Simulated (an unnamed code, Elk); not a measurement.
Files that Elk wrote for SnSb, in atomic units. All numbers below come from Elk 11.2.3 with local patches, DFT, PBE, all-electron APW+lo, Dirac cores, scalar-relativistic bands.

```
CELL_PARAMETERS angstrom
2.15341 1.24327 3.57375
-2.15341 1.24327 3.57375
0.00000 -2.48655 3.57375
ATOMIC_POSITIONS crystal
Sn 0.00000 0.00000 0.00000
Sb 0.50000 0.50000 0.50000
```

The cell is COD entry 9013158, as deposited and not checked against the literature; nothing was relaxed. It is an old determination, and later ones may differ.

Sampling and basis: a Γ-centred 8×8×8 k mesh, Fermi–Dirac smearing of 0.0816 eV, R·Kmax = 8 on the mean sphere radius, lmax = 10, no spin polarisation; the unnamed code's LAPW agrees with Elk's plain run of this crystal in finding no gap (where the two part, Elk's levels and gaps are left out).

LINENGY.OUT

```
Species : 1 (Sn), atom : 1
 APW functions :
  l = 0, energy derivative = 0 :   0.1500000000    
  l = 1, energy derivative = 0 :   0.1500000000    
  l = 2, energy derivative = 0 :   0.1500000000    
  l = 3, energy derivative = 0 :   0.1500000000    
  l = 4, energy derivative = 0 :   0.1500000000    
  l = 5, energy derivative = 0 :   0.1500000000    
  l = 6, energy derivative = 0 :   0.1500000000    
  l = 7, energy derivative = 0 :   0.1500000000    
  l = 8, energy derivative = 0 :   0.1500000000    
  l = 9, energy derivative = 0 :   0.1500000000    
  l = 10, energy derivative = 0 :   0.1500000000    
 local-orbital functions :
  l.o. = 1, l = 0, energy derivative = 0 :   0.1500000000    
  l.o. = 1, l = 0, energy derivative = 1 :   0.1500000000    
  l.o. = 2, l = 1, energy derivative = 0 :   0.1500000000    
  l.o. = 2, l = 1, energy derivative = 1 :   0.1500000000    
  l.o. = 3, l = 2, energy derivative = 0 :   0.1500000000    
  l.o. = 3, l = 2, energy derivative = 1 :   0.1500000000    
  l.o. = 4, l = 1, energy derivative = 0 :   0.1500000000    
  l.o. = 4, l = 1, energy derivative = 0 :   -2.896967911    
  l.o. = 5, l = 2, energy derivative = 0 :   0.1500000000    
  l.o. = 5, l = 2, energy derivative = 0 :  -0.5511416826    
Species : 2 (Sb), atom : 1
 APW functions :
  l = 0, energy derivative = 0 :   0.1500000000    
  l = 1, energy derivative = 0 :   0.1500000000    
  l = 2, energy derivative = 0 :   0.1500000000    
  l = 3, energy derivative = 0 :   0.1500000000    
  l = 4, energy derivative = 0 :   0.1500000000    
  l = 5, energy derivative = 0 :   0.1500000000    
  l = 6, energy derivative = 0 :   0.1500000000    
  l = 7, energy derivative = 0 :   0.1500000000    
  l = 8, energy derivative = 0 :   0.1500000000    
  l = 9, energy derivative = 0 :   0.1500000000    
  l = 10, energy derivative = 0 :   0.1500000000    
 local-orbital functions :
  l.o. = 1, l = 0, energy derivative = 0 :   0.1500000000    
  l.o. = 1, l = 0, energy derivative = 1 :   0.1500000000    
  l.o. = 2, l = 1, energy derivative = 0 :   0.1500000000    
  l.o. = 2, l = 1, energy derivative = 1 :   0.1500000000    
  l.o. = 3, l = 2, energy derivative = 0 :   0.1500000000    
  l.o. = 3, l = 2, energy derivative = 1 :   0.1500000000    
  l.o. = 4, l = 2, energy derivative = 0 :   0.1500000000    
  l.o. = 4, l = 2, energy derivative = 0 :  -0.8242047865    
  l.o. = 5, l = 0, energy derivative = 0 :   0.1500000000    
  l.o. = 5, l = 0, energy derivative = 0 :   0.1365595997
```

EVALCORE.OUT

```
Species :    1 (Sn), atom :    1
 n =  1, l =  0, k =  1 :   -1065.183326    
 n =  2, l =  0, k =  1 :   -160.4282723    
 n =  2, l =  1, k =  1 :   -149.8247487    
 n =  2, l =  1, k =  2 :   -141.3484077    
 n =  3, l =  0, k =  1 :   -30.64264163    
 n =  3, l =  1, k =  1 :   -26.33610032    
 n =  3, l =  1, k =  2 :   -24.78814030    
 n =  3, l =  2, k =  2 :   -17.17968033    
 n =  3, l =  2, k =  3 :   -16.86014023    
 n =  4, l =  0, k =  1 :   -4.522269884    
Species :    2 (Sb), atom :    1
 n =  1, l =  0, k =  1 :   -1112.556715    
 n =  2, l =  0, k =  1 :   -168.9031368    
 n =  2, l =  1, k =  1 :   -157.9841268    
 n =  2, l =  1, k =  2 :   -148.7298769    
 n =  3, l =  0, k =  1 :   -32.78900679    
 n =  3, l =  1, k =  1 :   -28.32714546    
 n =  3, l =  1, k =  2 :   -26.61947255    
 n =  3, l =  2, k =  2 :   -18.74402270    
 n =  3, l =  2, k =  3 :   -18.38913845    
 n =  4, l =  0, k =  1 :   -5.058893305    
 n =  4, l =  1, k =  1 :   -3.550482948    
 n =  4, l =  1, k =  2 :   -3.234973715
```

Q: The reference level, the Fermi level, lies at 0.23130 Ha. How far below it, in eV, is the 3d5/2 level of the first atom?

A: 465.08 eV.

Wall times with 2 atoms in the input: unnamed code, 71 s, on one thread (processor not recorded). The unnamed code was a development build.
